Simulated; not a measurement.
# 4 guesses for SnP3 and where they end

Theory: DFT PBE, scalar-relativistic, plane waves, PAW. Settings: cutoff 420 eV, Γ-centred meshes spaced at most about 0.3 Å⁻¹, and about 0.25 Å⁻¹ or finer for metals (2π included), Gaussian smearing. No spin polarisation in the final relaxations.

Each guess was relaxed in cell and atoms at zero pressure, within the symmetry of its start. Temperature and zero-point effects are left out. Coordination counts P atoms around Sn (those within 1.25 times the shortest such distance or 1.15 times the sum of covalent radii, 1.27 where that leaves under three; a plus sign parts nearer from farther groups; the shortest distance is added where it exceeds 1.18 times the sum of covalent radii).

| guess | made from | start group | V start (Å³/atom) | end group | V end (Å³/atom) | coordination at the end | gap on mesh (eV) | E over the lowest end (meV/atom) |
| --- | --- | --- | --- | --- | --- | --- | --- | --- |
| 1 | random cell | P-6m2 | 25.7 | P-6m2 | 22.4 | Sn 12 from 3.3 Å | 0 | 416 |
| 2 | random cell | I4/mmm | 26.8 | ? | ? | ? | ? | ? |
| 3 | a cell as deposited in COD | R-3m | 20.7 | R-3m | 21.6 | Sn 3+3 | 0 | 0 |
| 4 | random cell | P4/mmm | 24.5 | P4/mmm | 19.2 | Sn 4 | 0 | 661 |

Guess 2 as it starts:

```yaml
crystal:
  lattice:
    - [-2.56232, 2.56232, 4.08552]
    - [2.56232, -2.56232, 4.08552]
    - [2.56232, 2.56232, -4.08552]
  atoms:
    - { symbol: Sn, position: [0.00000, 0.00000, 0.00000] }
    - { symbol: P, position: [0.74583, 0.74583, 0.00000] }
    - { symbol: P, position: [0.25417, 0.25417, 0.00000] }
    - { symbol: P, position: [0.50000, 0.50000, 0.00000] }
```

Question: Predict the end of this guess and its energy over the lowest end.

Answer: It ends in space group I4/mmm (No. 139), with a = 3.779 Å, c = 10.425 Å, 18.6 Å³/atom and no gap. It lies 238 meV/atom over the lowest end, above guess 3 and below guess 1. Counting P atoms around Sn, this end has Sn 6 and the lowest (guess 3) has Sn 3+3. The lowest (guess 3) holds P–P units of three or more atoms (shortest 2.24 Å); in this end the shortest P–P distance is 2.52 Å, near bonding range too.

```xyz
4
Lattice="-1.8897 1.8897 5.2124 1.8897 -1.8897 5.2124 1.8897 1.8897 -5.2124" Properties=species:S:1:pos:R:3 pbc="T T T"
Sn    0.0000    0.0000    0.0000
P     0.0000    0.0000    7.7319
P     0.0000    0.0000    2.6929
P     0.0000    0.0000    5.2124
```

The zero of energy is the elements' standard structures at the same level; no fitted shifts are applied. The references include grey tin and black phosphorus.

Question: Is the lowest end bound against the elements?

Answer: Yes: its formation energy is −0.04 eV/atom. It lies below the elements, which doesn't yet make it stable against other compounds or structures.

In I4/mmm, P-6m2, P4/mmm an odd number of electrons in the primitive cell allows no gap without spin; a larger cell or a magnetic state could open one. A magnetic state wasn't ruled out in cells without spin, among them I4/mmm, P-6m2, P4/mmm. The reference form of P is held partly by dispersion forces, which this level lacks. Cells relaxed within their symmetry can be saddle points. Some candidate types were left out of the draw beforehand, so a known form may be missing.

Run times: 4 of the runs behind this (PBE cell relaxation; inputs of 4 to 8 atoms) needed 4.3 to 9.8 min of wall time each, on one thread of Intel Xeon at 2.5 GHz (Skylake/Cascade Lake). Launch command: `dft run input.yaml --threads 1 --pin off --max-ram 2560MiB --backend cpu --events-out ev --progress --plain --runs-dir out`. The hosts were shared, so the times are rough. The program was a development build.
